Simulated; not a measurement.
Ta2O5:

```
Ta O
1.0
     4.41862   -3.32676    0.00000
     4.41862    3.32676    0.00000
    -4.17589    0.00000    4.45973
Ta O
2 5
Direct
  0.79473 0.76807 0.88091
  0.23193 0.20527 0.11909
  0.01684 0.50278 0.03111
  0.10721 0.08208 0.27369
  0.91792 0.89279 0.72631
  0.49722 0.98316 0.96889
  0.54314 0.45686 0.50000
```

The cell comes from a database or a generator and needn't be the stable form of this composition.

* Program: an electronic-structure code
* Task: relaxation of cell and atoms
* Functional: PBEsol
* Dispersion: D3(BJ)
* Potentials or basis: built-in PAW
* Cutoff: 420 eV (not typed: the program's choice for these potentials)
* k mesh: 6 × 6 × 6
* Occupations: fermi-dirac, width 0.05 eV
* Spin: no spin polarisation

At the start: volume 18.73 Å³/atom.

How do energy, volume and symmetry change on relaxing?

It ends after 18 steps and the volume is 16.72 Å³/atom (-10.8 %); space group C2/m (No. 12, to 0.05 Å).

The path:
```csv
step,energy change (eV),largest force (eV/Å),volume (Å³)
1,0.0000,0.5830,131.11
2,-0.0998,0.4381,124.30
3,-0.1139,0.1549,124.77
4,-0.1194,0.0685,124.51
5,-0.1459,0.2631,122.58
6,-0.1529,0.0558,121.49
7,-0.1542,0.0116,121.22
8,-0.1542,0.0035,121.20
9,-0.1415,0.0029,121.20
10,-0.1532,0.0086,118.96
11,-0.1537,0.0124,118.81
12,-0.1537,0.0036,118.80
13,-0.1482,0.0032,118.80
14,-0.1538,0.0164,117.42
15,-0.1536,0.0022,117.54
16,-0.1501,0.0022,117.54
17,-0.1521,0.0027,117.02
18,-0.1504,0.0026,117.02
```

Final structure:
```cif
data_structure
_symmetry_space_group_name_H-M 'P 1'
_symmetry_Int_Tables_number 1
_cell_length_a 5.3688
_cell_length_b 5.3688
_cell_length_c 5.2842
_cell_angle_alpha 118.685
_cell_angle_beta 118.685
_cell_angle_gamma 79.343
_cell_volume 117.02
loop_
_atom_site_label
_atom_site_type_symbol
_atom_site_fract_x
_atom_site_fract_y
_atom_site_fract_z
_atom_site_occupancy
Ta1 Ta 0.79684 0.76569 0.88242 1
Ta2 Ta 0.23431 0.20316 0.11758 1
O1 O 0.01556 0.48442 0.99999 1
O2 O 0.10375 0.07259 0.29998 1
O3 O 0.92741 0.89625 0.70002 1
O4 O 0.51558 0.98444 0.00001 1
O5 O 0.51556 0.48444 0.50000 1
```

Caveat: the plane-wave basis is chosen anew once the cell has moved, so the energies of steps on either side of that aren't comparable; the pressure holds a Pulay correction of +0.5 GPa for the finite cutoff; the PAW data sets come from PBE, with cores solved anew for the run's functional, which leaves a small shift of forces and pressure.

Run time: the PBEsol+D3(BJ) cell relaxation behind this (7 atoms in its input) took 2.1 min of wall time on 4 threads of Arm Neoverse V2, with a peak memory of 0.59 GiB. Launch command: `dft run input.yaml --threads 4 --pin off --max-ram 11264MiB --backend cpu --events-out ev --progress --plain --runs-dir out`. The host was shared, and the program was a development build.
